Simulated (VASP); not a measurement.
The system is SrFeO3.

```xyz
5
Lattice="3.8288 0.0000 0.0000 0.0000 3.8288 0.0000 0.0000 0.0000 3.8288" Properties=species:S:1:pos:R:3 pbc="T T T"
Sr    0.0000    0.0000    0.0000
Fe    1.9144    1.9144    1.9144
O     1.9144    1.9144    0.0000
O     1.9144    0.0000    1.9144
O     0.0000    1.9144    1.9144
```

The cell is a database's computed one.

- Program: VASP 6.6.1
- Task: single point
- Functional: PBEsol
- Potentials or basis: VASP PAW PBE potentials, release 64 (Sr_sv, Fe, O)
- Cutoff: 520 eV
- k mesh: 7 × 7 × 7
- Occupations: fermi-dirac, width 0.05 eV
- Spin: collinear spin, ferromagnetic start
- Starting moments: [0.0, 3.0, 0.0, 0.0, 0.0] μB

On this cell: pressure -5.2 GPa; largest force zero by symmetry; net moment 3.31 μB per cell; site moments Sr +0.01; Fe +2.69; O +0.14 μB; band gap on the k mesh none (metal or under the smearing width).

The same run follows on a disturbed copy (atoms moved at random, drawn with an rms of 0.05 Å):

```xyz
5
Lattice="3.8288 0.0000 0.0000 0.0000 3.8288 0.0000 0.0000 0.0000 3.8288" Properties=species:S:1:pos:R:3 pbc="T T T"
Sr    0.0621   -0.0246   -0.0263
Fe    1.9273    1.8947    1.9154
O     1.9525    1.9344   -0.0579
O     1.9782    0.0006    1.8794
O     0.0791    1.9370    1.9346
```

Q: What does the disturbed cell give?

A: The energy (extrapolated to zero smearing) moves by +7.9 meV/atom; pressure -4.4 GPa; largest force 0.634 eV/Å; net moment 3.28 μB per cell; site moments Sr +0.01; Fe +2.66; O +0.14, +0.15 μB; band gap on the k mesh none (metal or under the smearing width).

Forces on the atoms (eV/Å):
```
Sr  -0.111  0.082  0.059
Fe   0.412  0.124 -0.268
O    0.131 -0.137  0.605
O    0.023  0.079 -0.085
O   -0.455 -0.149 -0.311
```

Stress tensor (GPa, compression positive):
```
-4.06  0.01  0.10
 0.01 -4.95  0.03
 0.10  0.03 -4.27
```

Caveats: the PAW data sets were made with another functional, which shifts forces and pressure a little; a cell with one magnetic atom can't hold antiferromagnetic order, which such compounds often take; semilocal functionals often make such compounds metallic where correlation or magnetic order opens a gap, which also shifts bond lengths.

Of two timed runs behind this (PBEsol single point; inputs of 5 atoms), the shorter needed 27 s of wall time and the longer 3.5 min, on 2 MPI ranks of AMD EPYC 9R45 (Zen 5). Launch command: `mpirun -np 2 vasp_std > vasp.out`. The hosts were shared with other jobs.
